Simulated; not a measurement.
SnPd$_{3}$, one cell by several methods

```
CELL_PARAMETERS angstrom
4.00703 0.00000 0.00000
0.00000 4.00703 0.00000
0.00000 0.00000 4.00703
ATOMIC_POSITIONS crystal
Sn 0.00000 0.00000 0.00000
Pd 0.00000 0.50000 0.50000
Pd 0.50000 0.50000 0.00000
Pd 0.50000 0.00000 0.50000
```

Atoms are numbered in the order listed.

The cell is the one relaxed in the Materials Project (mp-718), not relaxed further here; entries there can be hypothetical.

Spin polarisation is left out, and whether a magnetic state lies lower isn't shown here.

No spin–orbit coupling, which matters for the heavy atoms here.

All numbers are computed: DFT, PBE, PAW with the program's default frozen-core files, scalar-relativistic; DFT, PBE, all-electron PAW with datasets made for the crystal, scalar-relativistic; DFT, PBE, all-electron LAPW, scalar-relativistic.

For PAW: a Γ-centred 10×10×10 k mesh, Fermi–Dirac smearing of 0.03 eV, cutoff 420 eV, no spin polarisation. The crystal-made all-electron datasets (AE datasets) take a cutoff of 260 eV at this cell. LAPW targets a basis error of 0.5 meV/atom. The runs share mesh, smearing and spin set-up. Plane-wave (PAW) pressures include the program's estimate of the Pulay term.

Stress and pressure are positive in compression.

Spin–orbit coupling is left out, which moves gradients at and beside heavy atoms by some per cent and at worst by a factor of two.

In a metal, gradients converge slowly with the k mesh: the values move by tens of per cent from one mesh to another, at times in sign, so only the comparison on one mesh counts.

Levels count from the Fermi level.

```csv
quantity,PAW,AE datasets,LAPW
pressure (GPa),?,3.77,3.76
highest filled level at R (eV),-0.352,-0.351,-0.351
lowest empty level at R (eV),0.743,0.739,0.739
highest filled level at X (eV),-0.013,-0.013,-0.013
lowest empty level at X (eV),4.045,4.049,4.049
highest filled level at M (eV),-1.006,-1.008,-1.008
lowest empty level at M (eV),0.939,0.939,0.939
field gradient Vzz at Pd2 (10²¹ V/m²),-7.92,-7.95,–
```

(1) Give the missing entry: row "pressure (GPa)", column "PAW".

## Answers

(1) 3.84.

Timing: 3 timed runs behind this (inputs of 4 atoms) needed 22 s to 1.8 min of wall time each, on one thread (processor not recorded). The program was a development build.
